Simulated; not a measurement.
# NbIr3: the cost of one run

Computed with an electronic-structure code (DFT, levels as named, plane waves, PAW, unless a step's input says otherwise).

**1. The starting structure**

Symmetry: Pm-3m, No. 221, cubic system. Conventional cell: a = 3.893 Å, b = 3.893 Å, c = 3.893 Å, α = 90.00°, β = 90.00°, γ = 90.00°. Nb (site symmetry m-3m) is surrounded by 12 Ir at 2.75 Å. Ir (site symmetry 4/mmm) has 4 Nb at 2.75 Å and 8 Ir at 2.75 Å as nearest neighbours.

As a file:

```cif
data_structure
_symmetry_space_group_name_H-M 'Pm-3m'
_symmetry_Int_Tables_number 221
_cell_length_a 3.8930
_cell_length_b 3.8930
_cell_length_c 3.8930
_cell_angle_alpha 90.000
_cell_angle_beta 90.000
_cell_angle_gamma 90.000
_cell_volume 59.00
loop_
_atom_site_label
_atom_site_type_symbol
_atom_site_symmetry_multiplicity
_atom_site_Wyckoff_symbol
_atom_site_fract_x
_atom_site_fract_y
_atom_site_fract_z
_atom_site_occupancy
Nb1 Nb 1 a 0.00000 0.00000 0.00000 1
Ir1 Ir 3 c 0.00000 0.50000 0.50000 1
```

**2. PBE: cell and atoms**

File input.yaml:

```yaml
crystal:
  lattice:
    - [3.893, 0.0, 0.0]
    - [0.0, 3.893, 0.0]
    - [0.0, 0.0, 3.893]
  atoms:
    - { symbol: Nb, position: [0.0, 0.0, 0.0] }
    - { symbol: Ir, position: [0.0, 0.5, 0.5] }
    - { symbol: Ir, position: [0.5, 0.0, 0.5] }
    - { symbol: Ir, position: [0.5, 0.5, 0.0] }
  symmetry: { tolerance: 0.0003 }
hamiltonian:
  xc: pbe
  pseudopotentials: { kind: paw, paw: { folder: soft_1 } }
basis:
  ecutwfc: 420
magnetization:
  spin_polarized: false
scf:
  occupations: { method: fermi_dirac, width: 0.1 }
kpoints:
  mp_grid: { grid: [8, 8, 8], shift: [0, 0, 0] }
output:
  forces: true
  stress: true
  eigenvalues: true
relax:
  max_steps: 60
  cell: {}
```

Run with:

```
> dft run input.yaml --threads 2 --pin off --max-ram 5632MiB --backend cpu --events-out ev --progress --plain --runs-dir out
```

**Question.** How long does this run take on 2 threads of Intel Xeon Platinum 8259CL at 2.50GHz (Skylake/Cascade Lake), shared host, and how much memory does it need?

About 12 s, with a peak of 0.46 GiB.
